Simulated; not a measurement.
# AlAs under changes of volume

One of the cells (18.577 Å³/atom); the others are scaled copies at fixed shape and fractional positions:

```xyz
2
Lattice="0.0000 2.6485 2.6485 2.6485 0.0000 2.6485 2.6485 2.6485 0.0000" Properties=species:S:1:pos:R:3 pbc="T T T"
As    0.0000    0.0000    0.0000
Al    2.6485    2.6485    2.6485
```

Measurements of this composition are mostly on another form, of space group No. 216.

| Property | Result |
| --- | --- |
| Program | unnamed code |
| Functional | PBEsol |
| Potentials or basis | built-in PAW |
| Cutoff | 420 eV (not typed: the program's choice for these potentials) |
| k mesh | 9 × 9 × 9 |
| Occupations | fermi-dirac, width 0.05 eV |
| Spin | no spin polarisation |

| volume (Å³/atom) | energy over the lowest point (meV/atom) | pressure (GPa) |
| --- | --- | --- |
| 17.462 | ? | ? |
| 17.834 | 0.00 | 1.0 |
| 18.206 | 0.02 | -0.8 |
| 18.577 | 4.10 | -2.5 |
| 18.949 | 11.80 | -3.9 |
| 19.320 | 22.70 | -5.2 |
| 19.692 | 36.42 | -6.4 |

Task: What does the run at 17.462 Å³/atom give?

Result: Energy over the lowest point 4.54 meV/atom; pressure 3.1 GPa.

Worked out: A Birch-Murnaghan fit of order 3 (a polynomial in V^(-2/3)) to the other rows has its minimum at 18.02 Å³/atom with B0 = V·E''(V) = 91 GPa and B' = 4.9. It gives 4.61 meV/atom at 17.462 Å³/atom, against the run's 4.54, and -dE/dV = 3.1 GPa, against 3.1.

Energies are extrapolated to zero smearing.

Caveats: the PAW data sets come from PBE, with cores solved anew for the run's functional, which leaves a small shift of forces and pressure.

Timing: 7 timed runs behind this (PBEsol single point; inputs of 2 atoms) took 0.84 to 1.4 s of wall time each (median 1.1 s), on 2 threads of Intel Xeon Platinum 8259CL (Skylake/Cascade Lake). Launch command: `dft run input.yaml --threads 2 --pin off --max-ram 5632MiB --backend cpu --events-out ev --progress --plain --runs-dir out`. The hosts were shared, so the times are rough. The program was a development build.
